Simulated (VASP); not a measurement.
# CoSi2 (Fm-3m) in VASP: further runs

Aim: see how the results for CoSi2 move with the level of theory and the settings. Levels: optB86b-vdW+U, BLYP+D4, LDA+U. Tasks: density of states, equation of state.

Program: VASP 6.6.1. These are calculated values, not measurements. Logs are shortened: lines on timing, memory, paths and dates and some standing lists are left out, and cuts for length are marked.

### Step 1. The structure

Symmetry: Fm-3m, No. 225, cubic system. The conventional cell has a = 5.356 Å, b = 5.356 Å, c = 5.356 Å, α = 90.00°, β = 90.00°, γ = 90.00°. Co (site symmetry m-3m) has 8 Si at 2.32 Å as nearest neighbours. Si (site symmetry -43m) is surrounded by 4 Co at 2.32 Å.

### Step 2. Density of states, optB86b-vdW+U, collinear spin, zero start (volume scaled by 1.25)

File run.py:

```python
from ase.calculators.vasp import Vasp
from ase.dft.dos import DOS
from ase.io import read

atoms = read('POSCAR')
calc = Vasp(
    directory='calc',
    xc='optb86b-vdw',
    pp='PBE',
    setups={'base': 'minimal', 'Co': '_GW', 'Si': '_GW'},
    prec='Accurate',
    encut=550,
    ediff=1e-06,
    ismear=-5,
    sigma=0.05,
    lreal=False,
    lasph=True,
    nelm=150,
    algo='Normal',
    isif=2,
    lwave=False,
    lcharg=False,
    ispin=2,
    lorbit=11,
    lmaxmix=4,
    ldautype=2,
    ldauprint=1,
    ldau_luj={'Co': {'L': 2, 'U': 2, 'J': 0.5}},
    kpts=[9, 9, 9],
    gamma=True,
    magmom=[0.0, 0.0, 0.0],
)
atoms.calc = calc

print('energy (eV):', atoms.get_potential_energy())
print('free energy (eV):', atoms.get_potential_energy(force_consistent=True))
print('forces (eV/A):')
print(atoms.get_forces())
print('stress (eV/A^3, Voigt):', atoms.get_stress())
print('Fermi level (eV):', calc.get_fermi_level())
print('moment (muB):', atoms.get_magnetic_moment())
print('site moments (muB):', atoms.get_magnetic_moments())
dos = DOS(calc, width=0.1, window=(-10, 10), npts=301)
print('E - E_F (eV), DOS (1/eV)')
for e, g in zip(dos.get_energies(), dos.get_dos()):
    print(f'{e:8.3f} {g:10.4f}')
```

File POSCAR:

```
CoSi2
1.0
    0.0000000000      2.8847880500      2.8847880500
    2.8847880500      0.0000000000      2.8847880500
    2.8847880500      2.8847880500      0.0000000000
Co Si
1 2
Direct
    0.0000000000      0.0000000000      0.0000000000
    0.7500000000      0.7500000000      0.7500000000
    0.2500000000      0.2500000000      0.2500000000
```

Potentials or basis: VASP PAW PBE potentials, release 64 (Co_GW, Si_GW).

Started as:

```console
$ python run.py
```

Output:

```text
<dir> UserWarning: vdW has been enabled, however no location for the vdw_kernel.bindat file has been specified. Set ASE_VASP_VDW environment variable to copy the vdW kernel.
  warnings.warn(
energy (eV): -12.14224625
free energy (eV): -12.14224625
forces (eV/A):
[[-0. -0. -0.]
 [-0. -0. -0.]
 [ 0.  0.  0.]]
stress (eV/A^3, Voigt): [ 0.14700575  0.14700575  0.14700575 -0.          0.         -0.        ]
Fermi level (eV): 5.74056788
moment (muB): 1.7e-05
site moments (muB): [ 0. -0. -0.]
E - E_F (eV), DOS (1/eV)
 -10.000     0.5469
  -9.933     0.4392
  -9.867     0.1868
  -9.800     0.1343
  -9.733     0.2619
  -9.667     0.5543
[... 293 lines left out ...]
   9.933     0.0000
  10.000     0.0000
```

Wall time 1.8 min (1 thread of Intel Xeon Platinum 8259CL at 2.50GHz (Skylake/Cascade Lake), shared host); peak memory 0.43 GiB.

What came out:

```
Free energy                                           : -12.1422 eV
Pressure                                              : -23.6 GPa
Band gap on the k mesh                                : none (metal or under the smearing width)
Net moment                                            : 0.00 μB per cell
Valence electrons inside the program's atomic spheres : Co 8.37; Si 1.55
```

Levels at points of the mesh, in eV from the Fermi level:
Spin up:
```tsv
k point	band 5	band 6	band 7	band 8	band 9	band 10	band 11	band 12
(0.00, 0.00, 0.00)	-1.37	-1.37	-1.06	2.75	2.75	2.75	3.47	3.47
```
Spin down:
```tsv
k point	band 7	band 8	band 9	band 10	band 11	band 12
(0.00, 0.00, 0.00)	-1.06	2.75	2.75	2.75	3.47	3.47
```

States per cell in windows of 1 eV (zero at the Fermi level; states under -8 eV left out):
```csv
from (eV),up,down,Co1_d_up,Co1_d_down,Si2_p_up,Si3_p_up,Si2_p_down,Si3_p_down
-8.0,0.43,0.43,0.02,0.02,0.01,0.01,0.01,0.01
-7.0,0.41,0.41,0.04,0.04,0.01,0.01,0.01,0.01
-6.0,0.28,0.28,0.04,0.04,0.01,0.01,0.01,0.01
-5.0,0.41,0.41,0.05,0.05,0.04,0.04,0.04,0.04
-4.0,0.93,0.93,0.25,0.25,0.08,0.08,0.08,0.08
-3.0,1.43,1.43,0.62,0.62,0.11,0.11,0.11,0.11
-2.0,2.13,2.13,1.66,1.66,0.04,0.04,0.04,0.04
-1.0,1.69,1.69,1.08,1.08,0.06,0.06,0.06,0.06
0.0,0.42,0.42,0.17,0.17,0.03,0.03,0.03,0.03
1.0,0.93,0.93,0.35,0.35,0.06,0.06,0.06,0.06
2.0,0.24,0.24,0.07,0.07,0.02,0.02,0.02,0.02
3.0,1.12,1.12,0.26,0.26,0.11,0.11,0.11,0.11
4.0,0.46,0.46,0.07,0.07,0.06,0.06,0.06,0.06
5.0,0.29,0.29,0.03,0.03,0.04,0.04,0.04,0.04
6.0,0.03,0.03,0.00,0.00,0.01,0.01,0.01,0.01
7.0,0.00,0.00,0.00,0.00,0.00,0.00,0.00,0.00
```

Eigenvalues of the final occupation matrices:
```tsv
site	spin	trace	eigenvalues
site 1 d	1	3.75	0.70 0.70 0.70 0.83 0.83
site 1 d	2	3.75	0.70 0.70 0.70 0.83 0.83
```

Caveat: the PAW data sets were made with another functional, which shifts forces and pressure a little; the U is typed as a test and isn't derived for this compound.

### Step 3. Equation of state, BLYP+D4, collinear spin, random start

File run.py:

```python
from ase.calculators.vasp import Vasp
from ase.eos import EquationOfState
from ase.io import Trajectory
from ase.io import read
from ase.units import GPa

atoms = read('POSCAR')
atoms.set_initial_magnetic_moments([2.23, 0.0, 0.0])
calc = Vasp(
    directory='calc',
    xc='blyp',
    pp='PBE',
    setups='recommended',
    prec='Accurate',
    encut=520,
    ediff=1e-06,
    ismear=-5,
    sigma=0.05,
    lreal=False,
    lasph=True,
    nelm=100,
    algo='Normal',
    isif=2,
    lwave=False,
    lcharg=False,
    ispin=2,
    lorbit=11,
    nupdown=4,
    lmaxmix=4,
    ivdw=13,
    vdw_s6=1.0,
    vdw_s8=2.34076671,
    vdw_a1=0.44488865,
    vdw_a2=4.0933009,
    kpts=[9, 9, 9],
    gamma=True,
)
atoms.calc = calc
cell = atoms.cell.copy()
volumes, energies = [], []
traj = Trajectory('eos.traj', 'w')
for x in [0.94, 0.96, 0.98, 1.0, 1.02, 1.04, 1.06]:
    atoms.set_cell(cell * x ** (1 / 3), scale_atoms=True)
    volumes.append(atoms.get_volume())
    energies.append(atoms.get_potential_energy())
    traj.write(atoms)
    print(f'{x:5.2f} {volumes[-1]:12.5f} {energies[-1]:14.6f}')

v0, e0, B = EquationOfState(volumes, energies, eos='vinet').fit()
print(f'V0 = {v0:.4f} A^3, E0 = {e0:.6f} eV, B = {B / GPa:.2f} GPa')
```

File POSCAR:

```
CoSi2
1.0
    0.0000000000      2.6780000000      2.6780000000
    2.6780000000      0.0000000000      2.6780000000
    2.6780000000      2.6780000000      0.0000000000
Co Si
1 2
Direct
    0.0000000000      0.0000000000      0.0000000000
    0.7500000000      0.7500000000      0.7500000000
    0.2500000000      0.2500000000      0.2500000000
```

Potentials or basis: VASP PAW PBE potentials, release 64 (Co, Si).

Started as:

```console
$ python run.py
```

It took 5.9 min on 1 thread of Intel Xeon Platinum 8259CL at 2.50GHz (Skylake/Cascade Lake), shared host; peak memory 0.2 GiB.

It converged, with:

```
Equilibrium volume : outside the volumes run
```

Energy against volume, from the lowest point:
```tsv
volume (Å³/atom)	energy (meV/atom)
12.036	323.77
12.292	251.16
12.548	186.88
12.804	129.73
13.060	80.13
13.316	37.23
13.572	0.00
```

Caveat: the moment is held away from its start; the PAW data sets were made with another functional, which shifts forces and pressure a little; the total moment is fixed, so each spin has its own Fermi level.

### Step 4. Equation of state, LDA+U, collinear spin, ferromagnetic start (cell strained at random at fixed volume)

File run.py:

```python
from ase import Atoms
from ase.calculators.vasp import Vasp
from ase.eos import EquationOfState
from ase.io import Trajectory
from ase.units import GPa

atoms = Atoms(
    ['Co', 'Si', 'Si'],
    cell=[[0.018005, 2.75699, 2.710356], [2.638858, 0.022124, 2.706237], [2.615301, 2.729315, 0.04568]],
    scaled_positions=[[0.0, 0.0, 0.0], [0.75, 0.75, 0.75], [0.25, 0.25, 0.25]],
    pbc=True,
)
atoms.set_initial_magnetic_moments([2.0, 0.0, 0.0])
calc = Vasp(
    directory='calc',
    xc='lda',
    pp='LDA',
    setups='recommended',
    prec='Accurate',
    encut=520,
    ediff=1e-07,
    ismear=0,
    sigma=0.1,
    lreal=False,
    lasph=True,
    nelm=100,
    algo='Fast',
    isif=2,
    lwave=False,
    lcharg=False,
    ispin=2,
    lorbit=11,
    lmaxmix=4,
    ldautype=2,
    ldauprint=1,
    ldau_luj={'Co': {'L': 2, 'U': 7, 'J': 0}},
    kpts=[9, 9, 9],
    gamma=True,
)
atoms.calc = calc
cell = atoms.cell.copy()
volumes, energies = [], []
traj = Trajectory('eos.traj', 'w')
for x in [0.94, 0.96, 0.98, 1.0, 1.02, 1.04, 1.06]:
    atoms.set_cell(cell * x ** (1 / 3), scale_atoms=True)
    volumes.append(atoms.get_volume())
    energies.append(atoms.get_potential_energy())
    traj.write(atoms)
    print(f'{x:5.2f} {volumes[-1]:12.5f} {energies[-1]:14.6f}')

v0, e0, B = EquationOfState(volumes, energies, eos='vinet').fit()
print(f'V0 = {v0:.4f} A^3, E0 = {e0:.6f} eV, B = {B / GPa:.2f} GPa')
```

Potentials or basis: VASP PAW LDA potentials, release 64 (Co, Si).

Started as:

```console
$ python run.py
```

Output:

```text
0.94     36.10685     -16.179309
 0.96     36.87508     -16.137324
 0.98     37.64331     -16.079359
 1.00     38.41154     -16.007290
 1.02     39.17977     -15.922791
 1.04     39.94800     -15.827366
 1.06     40.71623     -15.722359
<dir> UserWarning: The minimum volume of your fit is not in your volumes.  You may not have a minimum in your dataset!
  warnings.warn(
V0 = 34.8293 A^3, E0 = -16.207945 eV, B = 209.26 GPa
```

OUTCAR:

```text
ENCUT = 520.000000
   EDIFF = 1.00e-07
   PREC = Accurate
   ISIF = 2
   ISMEAR = 0
   ISPIN = 2
   LORBIT = 11
   NELM = 100
   LASPH = .TRUE.
   LREAL = .FALSE.

 ion  position               nearest neighbor table
   1  0.000  0.000  0.000-   2 2.34   3 2.34   2 2.36   3 2.36   2 2.37   3 2.37   3 2.39   2 2.39
[... 1053 lines left out ...]
 -----------------------------------------------------------------------------------
      0.00000      0.00000      0.00000         0.000000      0.000000      0.000000
      4.03167      4.21235      4.17705         0.098135      0.080163     -0.020440
      1.34389      1.40412      1.39235        -0.098135     -0.080163      0.020440
 -----------------------------------------------------------------------------------
    total drift:                                0.000000     -0.000000     -0.000000

  FREE ENERGIE OF THE ION-ELECTRON SYSTEM (eV)
  ---------------------------------------------------
  free  energy   TOTEN  =       -15.7253917517 eV

  energy  without entropy=      -15.7193266832  energy(sigma->0) =      -15.72235922

 total charge

# of ion       s       p       d       tot
------------------------------------------
    1        0.482   0.600   7.921   9.003
    2        0.729   0.829   0.000   1.558
    3        0.729   0.829   0.000   1.558
--------------------------------------------------
tot          1.940   2.259   7.921  12.120

 magnetization (x)

# of ion       s       p       d       tot
------------------------------------------
    1       -0.000   0.000   0.000   0.000
    2       -0.000  -0.000   0.000  -0.000
    3       -0.000  -0.000   0.000  -0.000
--------------------------------------------------
tot         -0.000  -0.000   0.000   0.000
```

INCAR:

```text
ENCUT = 520.000000
SIGMA = 0.100000
EDIFF = 1.00e-07
ALGO = Fast
PREC = Accurate
ISIF = 2
ISMEAR = 0
ISPIN = 2
LDAUPRINT = 1
LDAUTYPE = 2
LMAXMIX = 4
LORBIT = 11
NELM = 100
LASPH = .TRUE.
LCHARG = .FALSE.
LWAVE = .FALSE.
LREAL = .FALSE.
LDAU = .TRUE.
LDAUL = 2 -1
LDAUU = 7.000 0.000
LDAUJ = 0.000 0.000
MAGMOM = 1*2.0000 2*0.0000
```

It took 53 min on 1 thread of Intel Xeon Platinum 8259CL at 2.50GHz (Skylake/Cascade Lake), shared host; peak memory 0.41 GiB.

What came out:

- Equilibrium volume: 11.61 Å³/atom (rough: see the caveat)
- Bulk modulus at fixed shape and positions: 211 GPa (rough)

Energy against volume, from the lowest point:
| volume (Å³/atom) | energy (meV/atom) |
| --- | --- |
| 12.036 | 0.00 |
| 12.292 | 13.99 |
| 12.548 | 33.32 |
| 12.804 | 57.34 |
| 13.060 | 85.51 |
| 13.316 | 117.31 |
| 13.572 | 152.32 |

Caveat: the minimum lies near or beyond the end of the volumes run; the cell was scaled at fixed shape and fractional positions, which overstates the stiffness of a crystal with free parameters, most of all of layers and chains; the U is typed as a test and isn't derived for this compound.
